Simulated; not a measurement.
**Al2O3 with a defect (Si on an Al site): a single-point run**

The task is a single point on Al2O3 with a defect (Si on an Al site) that gives the gradients at the nuclei.

Method: Kohn-Sham DFT, with the functional, basis and potentials that each input names (as first typed).

### Step 1. The structure to begin with

Symmetry: R3, No. 146, trigonal system. Conventional cell: a = 9.521 Å, b = 9.521 Å, c = 12.996 Å, α = 90.00°, β = 90.00°, γ = 120.00°. Si (site symmetry 3) is surrounded by 6 O at 1.85 to 1.97 Å and 1 Al at 2.66 Å. Around Al (site symmetry 1) lie 6 O at 1.85 to 1.97 Å. Al (site symmetry 3) has 6 O at 1.85 to 1.97 Å and 1 Si at 2.66 Å as nearest neighbours. Al (site symmetry 3) has 6 O at 1.85 to 1.97 Å as nearest neighbours. Only part of the 16 independent sites is listed.

The input asks for a charge of +1 e on the cell.

Coordinates:

```
Si Al O
1.0
    -4.76050   -2.74848    4.33187
     4.76050   -2.74848    4.33187
     0.00000    5.49695    4.33187
Si Al O
1 15 24
Direct
  0.35216 0.35216 0.35216
  0.85216 0.85216 0.35216
  0.85216 0.35216 0.85216
  0.35216 0.85216 0.85216
  0.14784 0.14784 0.14784
  0.64784 0.64784 0.14784
  0.64784 0.14784 0.64784
  0.14784 0.64784 0.64784
  0.64784 0.64784 0.64784
  0.14784 0.14784 0.64784
  0.14784 0.64784 0.14784
  0.64784 0.14784 0.14784
  0.85216 0.85216 0.85216
  0.35216 0.35216 0.85216
  0.35216 0.85216 0.35216
  0.85216 0.35216 0.35216
  0.59666 0.40334 0.75000
  0.09666 0.90334 0.75000
  0.09666 0.40334 0.25000
  0.59666 0.90334 0.25000
  0.75000 0.59666 0.40334
  0.25000 0.09666 0.40334
  0.25000 0.59666 0.90334
  0.75000 0.09666 0.90334
  0.40334 0.75000 0.59666
  0.90334 0.25000 0.59666
  0.90334 0.75000 0.09666
  0.40334 0.25000 0.09666
  0.40334 0.59666 0.25000
  0.90334 0.09666 0.25000
  0.90334 0.59666 0.75000
  0.40334 0.09666 0.75000
  0.25000 0.40334 0.59666
  0.75000 0.90334 0.59666
  0.75000 0.40334 0.09666
  0.25000 0.90334 0.09666
  0.59666 0.25000 0.40334
  0.09666 0.75000 0.40334
  0.09666 0.25000 0.90334
  0.59666 0.75000 0.90334
```

### Step 2. The run

input.yaml reads:

```yaml
crystal:
  lattice:
    - [-4.7605, -2.7484759565, 4.3318666667]
    - [4.7605, -2.7484759565, 4.3318666667]
    - [0.0, 5.4969519129, 4.3318666667]
  atoms:
    - { symbol: Si, position: [0.35216, 0.35216, 0.35216] }
    - { symbol: Al, position: [0.85216, 0.85216, 0.35216] }
    - { symbol: Al, position: [0.85216, 0.35216, 0.85216] }
    - { symbol: Al, position: [0.35216, 0.85216, 0.85216] }
    - { symbol: Al, position: [0.14784, 0.14784, 0.14784] }
    - { symbol: Al, position: [0.64784, 0.64784, 0.14784] }
    - { symbol: Al, position: [0.64784, 0.14784, 0.64784] }
    - { symbol: Al, position: [0.14784, 0.64784, 0.64784] }
    - { symbol: Al, position: [0.64784, 0.64784, 0.64784] }
    - { symbol: Al, position: [0.14784, 0.14784, 0.64784] }
    - { symbol: Al, position: [0.14784, 0.64784, 0.14784] }
    - { symbol: Al, position: [0.64784, 0.14784, 0.14784] }
    - { symbol: Al, position: [0.85216, 0.85216, 0.85216] }
    - { symbol: Al, position: [0.35216, 0.35216, 0.85216] }
    - { symbol: Al, position: [0.35216, 0.85216, 0.35216] }
    - { symbol: Al, position: [0.85216, 0.35216, 0.35216] }
    - { symbol: O, position: [0.59666, 0.40334, 0.75] }
    - { symbol: O, position: [0.09666, 0.90334, 0.75] }
    - { symbol: O, position: [0.09666, 0.40334, 0.25] }
    - { symbol: O, position: [0.59666, 0.90334, 0.25] }
    - { symbol: O, position: [0.75, 0.59666, 0.40334] }
    - { symbol: O, position: [0.25, 0.09666, 0.40334] }
    - { symbol: O, position: [0.25, 0.59666, 0.90334] }
    - { symbol: O, position: [0.75, 0.09666, 0.90334] }
    - { symbol: O, position: [0.40334, 0.75, 0.59666] }
    - { symbol: O, position: [0.90334, 0.25, 0.59666] }
    - { symbol: O, position: [0.90334, 0.75, 0.09666] }
    - { symbol: O, position: [0.40334, 0.25, 0.09666] }
    - { symbol: O, position: [0.40334, 0.59666, 0.25] }
    - { symbol: O, position: [0.90334, 0.09666, 0.25] }
    - { symbol: O, position: [0.90334, 0.59666, 0.75] }
    - { symbol: O, position: [0.40334, 0.09666, 0.75] }
    - { symbol: O, position: [0.25, 0.40334, 0.59666] }
    - { symbol: O, position: [0.75, 0.90334, 0.59666] }
    - { symbol: O, position: [0.75, 0.40334, 0.09666] }
    - { symbol: O, position: [0.25, 0.90334, 0.09666] }
    - { symbol: O, position: [0.59666, 0.25, 0.40334] }
    - { symbol: O, position: [0.09666, 0.75, 0.40334] }
    - { symbol: O, position: [0.09666, 0.25, 0.90334] }
    - { symbol: O, position: [0.59666, 0.75, 0.90334] }
total_charge: 1
kpoints:
  mp_grid: { grid: [3, 3, 3] }
scf:
  occupations: { method: fermi_dirac, width: 0.01 }
  max_iter: 75
hamiltonian:
  xc: pbe
  pseudopotentials: { kind: paw }
  hubbard: { sites: [{ species: Si, l: p, u_eff: 20.0 }] }
output:
  forces: true
  stress: true
  populations: true
  efg:
    quadrupole_moments_barn: { Al: 0.1466, O: -0.02558 }
    contact_densities: true
```

Command:

```console
dft run input.yaml --threads 1 --pin off --max-ram 3072MiB --backend cpu --events-out ev --progress --plain --runs-dir out
```

Q: Will this input give a usable result? If not, why, and what should change?

This run ends as converged. It gives a largest force of 2.0 eV/Å, which is large; a structure far from rest gives such values too, whatever the setting.

The suspect setting: hamiltonian.hubbard.sites is [{species: Si, l: p, u_eff: 20.0}]. The Hubbard parameter is far from any physical value.

To check: delete hamiltonian.hubbard.sites.

Timing: of two timed runs behind this (inputs of 40 atoms), the shorter took 25 s of wall time and the longer 29 s, on one thread of Intel Xeon 6975P-C (Granite Rapids). The hosts were shared with other jobs. The program was a development build.
